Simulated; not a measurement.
Crystal: HoAs.

```
CELL_PARAMETERS angstrom
0.00000 2.88450 2.88450
2.88450 0.00000 2.88450
2.88450 2.88450 0.00000
ATOMIC_POSITIONS crystal
Ho 0.50000 0.50000 0.50000
As 0.00000 0.00000 0.00000
```

Alike in all runs: program unnamed; functional PBE; potentials or basis built-in PAW; cutoff 420 eV (not typed: the program's choice for these potentials); k mesh 8 × 8 × 8; occupations fermi-dirac, width 0.05 eV.

Starts and where they ended:

```csv
start,free energy over the lowest (meV/atom),net moment (μB),site or absolute moments (μB),gap
"collinear spin, ferromagnetic start of up to 4 μB",0.0,3.87,Ho +3.78; As +0.01,none (metal or under the smearing width)
no spin polarisation,1387.1,-,-,none (metal or under the smearing width)
"collinear spin, random start of up to 1.41 μB",0.0,3.87,Ho +3.78; As +0.01,none (metal or under the smearing width)
```

Allowing spin polarisation gains 1387 meV/atom. A still lower state may exist.

Caveats: without U or exact exchange the f levels are misplaced, which can close gaps and shift moments and volumes; the magnetic or orbital state may not be the lowest (some runs); spin-orbit coupling is left out, which moves the levels of the heavy elements (some runs).

Run times: 3 timed runs behind this (PBE single point; inputs of 2 atoms) took 1.1 to 7.6 s of wall time each, on 2 threads of Arm Neoverse V1. Launch command: `dft run input.yaml --threads 2 --pin off --max-ram 5632MiB --backend cpu --events-out ev --progress --plain --runs-dir out`. The hosts were shared, so the times are rough. The program was a development build.
